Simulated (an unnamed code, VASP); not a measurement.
This is a calculation of SbPt for VASP 6.6.1.

Contents of INCAR:

```
SYSTEM = SbPt
PREC = Accurate ; ENCUT = 520
EDIFF = 1E-7 ; ISMEAR = -1
SIGMA = 0.05 ; LREAL = .FALSE.
LASPH = .TRUE. ; NELM = 100
ALGO = Normal ; ISIF = 2
LWAVE = .FALSE. ; LCHARG = .FALSE.
GGA = PE ; NBANDS = 23
```

Contents of KPOINTS:

```
Automatic mesh
0
G
  8 8 5
  0 0 0
```

The input POSCAR:

```
SbPt
1.0
    4.0358947679      0.0000000000      0.0000000000
   -2.0179473840      3.4951873960      0.0000000000
    0.0000000000      0.0000000000      5.3583360147
Pt Sb
2 2
Direct
    0.0000000000      0.0000000000      0.5000000000
    0.0000000000      0.0000000000      0.0000000000
    0.6666666667      0.3333333333      0.7500000000
    0.3333333333      0.6666666667      0.2500000000
```

Potentials or basis: VASP PAW PBE potentials, release 64 (Pt, Sb).

Launch:

```console
$ cat potpaw_PBE.64/Pt/POTCAR potpaw_PBE.64/Sb/POTCAR > POTCAR
$ mpirun -np 1 vasp_std > vasp.out
```

Question: Set up the same calculation for the unnamed code. Potentials there: unnamed-code PAW.

Answer: As run (the cutoff follows the program's own potentials):

Contents of input.yaml:

```yaml
crystal:
  lattice:
    - [4.0358947679, 0.0, 0.0]
    - [-2.017947384, 3.495187396, 0.0]
    - [0.0, 0.0, 5.3583360147]
  atoms:
    - { symbol: Pt, position: [0.0, 0.0, 0.5] }
    - { symbol: Pt, position: [0.0, 0.0, 0.0] }
    - { symbol: Sb, position: [0.6666666667, 0.3333333333, 0.75] }
    - { symbol: Sb, position: [0.3333333333, 0.6666666667, 0.25] }
hamiltonian:
  xc: pbe
  pseudopotentials: { kind: paw }
kpoints:
  mp_grid: { grid: [8, 8, 5] }
scf:
  occupations: { method: fermi_dirac, width: 0.05 }
output:
  forces: true
  stress: true
  eigenvalues: true
```

Potentials or basis: unnamed-code PAW.

Command:

```bash
$ dft run input.yaml --threads 2 --pin off --max-ram 5120MiB --backend cpu --events-out ev --progress --plain --runs-dir out
```

Both were run:

|  | VASP | unnamed code | unnamed code less VASP |
| --- | --- | --- | --- |
| gap on the k mesh at the Fermi level (eV) | none | none | - |
| pressure (GPa) | 21.1 | 21.6 | +0.48 |
| largest component of the traceless stress (GPa) | 1.13 | 1.14 | +0.003 |

A gap of «none» marks a metal or a gap that the smearing closes. The functional is the same, so the differences come from potentials, cutoffs and numerics. The two sets of potentials don't hold the same shells in valence.

Spin-orbit coupling is left out, which matters for the levels of Pt, Sb.

Cost of the runs:

|  | VASP | unnamed code |
| --- | --- | --- |
| wall time | not given | 1.8 s |
| run on | 1 core | 2 threads |
| processor | AMD EPYC 7R43 (Zen 3) | Arm Neoverse V2 |
| launch command | `mpirun -np 1 vasp_std > vasp.out` | `dft run input.yaml --threads 2 --pin off --max-ram 5120MiB --backend cpu --events-out ev --progress --plain --runs-dir out` |

Each time is that of a single run on a host shared with other jobs, which can slow it. A time includes anything else that the run computed. The unnamed code was a development build. These times show the scale of the cost.
